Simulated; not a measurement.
ZnS:

```
Zn S
1.0
     0.00000    2.70200    2.70200
     2.70200    0.00000    2.70200
     2.70200    2.70200    0.00000
Zn S
1 1
Direct
  0.75000 0.75000 0.75000
  0.00000 0.00000 0.00000
```

Base run:

| Quantity | Value |
| --- | --- |
| Program | unnamed code |
| Functional | PBEsol |
| Potentials or basis | all-electron LAPW, scalar-relativistic |
| Cutoff | 281 eV (chosen from the basis error) |
| Basis error allowed | 0.001 eV/atom |
| k mesh | 9 × 9 × 9 |
| Occupations | fermi-dirac, width 0.05 eV |
| Spin | no spin polarisation |

Its results: band gap on the k mesh 1.98 eV, direct; pressure -2.0 GPa.

Problem. The run is repeated on the same cell with these changes: functional from PBEsol to r2SCAN. What comes out?

Solution. Band gap on the k mesh 2.67 eV, direct; pressure -0.6 GPa.

r2SCAN gives the wider gap, since meta-GGAs in the generalised Kohn-Sham scheme recover part of the derivative discontinuity.

Timing: of two timed runs behind this (inputs of 2 atoms), the shorter took 7.3 s of wall time and the longer 14 s, on one thread of Arm Neoverse V2 or Intel Xeon 6975P-C (Granite Rapids). The hosts were shared with other jobs. The program was a development build.
